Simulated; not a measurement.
Level of theory: DFT PBE, scalar-relativistic, plane waves, PAW. All cells share a 420 eV cutoff and Γ-centred k meshes spaced at most about 0.3 Å⁻¹ (2π included). No spin polarisation.

All energies are static (0 K, no zero-point motion).

Compare these two cells of SnS₂, each relaxed at this level.

A.

Space group R-3m:H (No. 166). a = 3.703 Å, b = 3.703 Å, c = 21.095 Å, α = 90.00°, β = 90.00°, γ = 120.00°
```
atom  site  symmetry       x       y       z
  Sn    3a       -3m  0.0000  0.0000  0.0000
   S    6c        3m  0.0000  0.0000  0.2633
```

B.

Space group P-3m1 (No. 164). a = 3.702 Å, b = 3.702 Å, c = 6.957 Å, α = 90.00°, β = 90.00°, γ = 120.00°
| atom | site | symmetry | x | y | z |
| --- | --- | --- | --- | --- | --- |
| Sn | 1a | -3m. | 0.0000 | 0.0000 | 0.0000 |
| S | 2d | 3m. | 0.3333 | 0.6667 | 0.2125 |

Question: Which is lower in energy, and by how much?

Answer: They are level within the accuracy (under 1 meV/atom apart). A has the cadmium chloride type, space group R-3m (No. 166), 27.8 Å³/atom and a gap of 1.47 eV on its mesh; B has the cadmium iodide type, space group P-3m1 (No. 164), 27.5 Å³/atom and a gap of 1.54 eV. In A, Sn has 6 S at 2.60 Å; S is surrounded by 3 Sn at 2.60 Å. In B, around Sn lie 6 S at 2.60 Å; around S lie 3 Sn at 2.60 Å. Origin: A, invented; B, reached from a Materials Project cell. Shaken at random and relaxed again, A came back.

Weakly bound directions are ill-defined at this level, which has no dispersion term (R-3m, P-3m1), and this can change margins and order among such cells. Kohn–Sham gaps at this level usually fall short of measured ones. Cells without such a test can be saddle points.
